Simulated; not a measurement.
## Response of HgSe to small distortions

```yaml
crystal:
  lattice:
    - [0.00000, 3.03600, 3.03600]
    - [3.03600, 0.00000, 3.03600]
    - [3.03600, 3.03600, 0.00000]
  atoms:
    - { symbol: Hg, position: [0.00000, 0.00000, 0.00000] }
    - { symbol: Se, position: [0.75000, 0.75000, 0.75000] }
```

Atom numbers follow the list: Hg1, Se2.

The cell is COD entry 1538962, as deposited and not checked against the literature; nothing was relaxed.

No spin–orbit coupling, which matters for the heavy atoms here.

Method: DFT, PBEsol, all-electron LAPW, scalar-relativistic.

Numerical set-up: a Γ-centred 9×9×9 k mesh, Fermi–Dirac smearing of 0.02 eV, basis error target 0.25 meV/atom, no spin polarisation.

The unchanged cell is at 1.68 GPa.

In a metal, stresses and small energies carry noise from the k mesh.

x, y and z are the Cartesian axes of the cell as listed; fractional coordinates follow a strain, and an engineering shear is twice the off-diagonal strain component.

Task: One change gave: energy change +5 meV/atom; stress change (xx, yy, zz, yz, xz, xy) 0.12, 0.12, 0.12, 1.00, 1.00, 1.00 GPa, compression positive; change of the force on Se2 (-0.133, -0.133, -0.133) eV/Å. Which change was it?
A. equal xy, yz and zx engineering shear strains of +1 %
B. equal xy, yz and zx engineering shear strains of -2 %
C. equal xy, yz and zx engineering shear strains of -1 %
D. equal xy, yz and zx engineering shear strains of +2 %

Result: B. For equal xy, yz and zx engineering shear strains of -1 %: energy change +1 meV/atom; stress change (xx, yy, zz, yz, xz, xy) 0.03, 0.03, 0.03, 0.49, 0.49, 0.49 GPa, compression positive; change of the force on Se2 (-0.063, -0.063, -0.063) eV/Å. For equal xy, yz and zx engineering shear strains of +1 %: energy change +1 meV/atom; stress change (xx, yy, zz, yz, xz, xy) 0.03, 0.03, 0.03, -0.47, -0.47, -0.47 GPa, compression positive; change of the force on Se2 (0.056, 0.056, 0.056) eV/Å. For equal xy, yz and zx engineering shear strains of +2 %: energy change +5 meV/atom; stress change (xx, yy, zz, yz, xz, xy) 0.11, 0.11, 0.11, -0.91, -0.91, -0.91 GPa, compression positive; change of the force on Se2 (0.106, 0.106, 0.106) eV/Å.

Time and hardware: 5 timed runs behind this (inputs of 2 atoms) took 50 to 61 s of wall time each (median 51 s), on one thread of Arm Neoverse V2 or Intel Xeon 6975P-C (Granite Rapids). Launch command: `dft run input.yaml --threads 1 --pin off --max-ram 3072MiB --backend cpu --events-out ev --progress --plain --runs-dir out`. The hosts were shared with other jobs. The program was a development build.
